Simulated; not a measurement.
CuF2:

```xyz
3
Lattice="-1.8664 1.8664 5.9669 1.8664 -1.8664 5.9669 1.8664 1.8664 -5.9669" Properties=species:S:1:pos:R:3 pbc="T T T"
Cu    0.0000    0.0000    0.0000
F     1.8664    0.0000    0.0000
F     0.0000    1.8664    0.0000
```

The cell comes from a database or a generator and needn't be the stable form of this composition.

Base run:

| Property | Result |
| --- | --- |
| Program | unnamed code |
| Functional | PBEsol |
| Potentials or basis | all-electron LAPW, scalar-relativistic |
| Cutoff | 459 eV (chosen from the basis error) |
| Basis error allowed | 0.002 eV/atom |
| k mesh | 10 × 10 × 10 |
| Occupations | fermi-dirac, width 0.05 eV |
| Spin | no spin polarisation |

Its results: band gap on the k mesh none (metal or under the smearing width); pressure -1.2 GPa.

Problem. The run is repeated on the same cell with these changes: hubbard terms from none to Cu d U = 6 eV. What comes out?

Solution. Band gap on the k mesh none (metal or under the smearing width); pressure -0.6 GPa.

Caveats: an odd number of electrons without spin polarisation forces a metal; a magnetic or distorted state may lie lower; the run has no spin polarisation; the density of states is complete only up to the lowest level of the last band computed; semilocal functionals often make such compounds metallic where correlation or magnetic order opens a gap, which also shifts bond lengths (some runs); U is the effective U less J, on atomic orbitals that reach past the spheres (some runs); U without spin polarisation on a metal has little footing (some runs).

Of two timed runs behind this (inputs of 3 atoms), the shorter took 40 s of wall time and the longer 53 s, on 2 threads of Arm Neoverse V2. Launch command: `dft run input.yaml --threads 2 --pin off --max-ram 8192MiB --backend cpu --events-out ev --progress --plain --runs-dir out`. The hosts were shared, and the program was a development build.
